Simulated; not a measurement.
# MgS (Niningerite): the effect of target pressure

The system is MgS (Niningerite).

```
CELL_PARAMETERS angstrom
0.00000 2.60165 2.60165
2.60165 0.00000 2.60165
2.60165 2.60165 0.00000
ATOMIC_POSITIONS crystal
S 0.50000 0.50000 0.50000
Mg 0.00000 0.00000 0.00000
```

Alike in all runs:

| Property | Result |
| --- | --- |
| Program | unnamed code |
| Task | relaxation of cell and atoms |
| Functional | PBEsol |
| Potentials or basis | all-electron LAPW, scalar-relativistic |
| Basis error allowed | 0.001 eV/atom |
| k mesh | 9 × 9 × 9 |
| Occupations | fermi-dirac, width 0.05 eV |
| Spin | no spin polarisation |

Each run relaxes the cell or the atoms first.

```csv
target pressure,relaxed volume (Å³/atom),gap on the mesh (eV)
0 GPa,?,?
5 GPa,16.42,2.97
10 GPa,15.68,3.06
20 GPa,14.55,3.20
30 GPa,13.72,3.30
```

Question: What does the run with target pressure 0 GPa give?

Answer: Relaxed volume 17.39 Å³/atom; gap on the mesh 2.86 eV.

Worked out: In Murnaghan's law V^(-B') rises as a straight line in P. The other rows fit best with B' = 3.6, V0 = 17.37 Å³/atom and B0 = 81 GPa, which gives 17.37 Å³/atom at 0 GPa, against the run's 17.39. A parabola through the other rows of the gap on the mesh, of slope 0.0208 eV per GPa there, extrapolates to 2.87 eV, against the run's 2.86.

Caveats: an odd mesh through Γ misses points on the zone boundary, where band edges often lie; the volume moved by over 15 % (some runs).

Cost: 5 timed runs behind this (PBEsol cell relaxation; inputs of 2 atoms) took 6.6 to 10 s of wall time each (median 8 s), on one thread of AMD EPYC 7R13 (Zen 3). Launch command: `dft run input.yaml --threads 1 --pin off --max-ram 3072MiB --backend cpu --events-out ev --progress --plain --runs-dir out`. The hosts were shared with other jobs. The program was a development build.
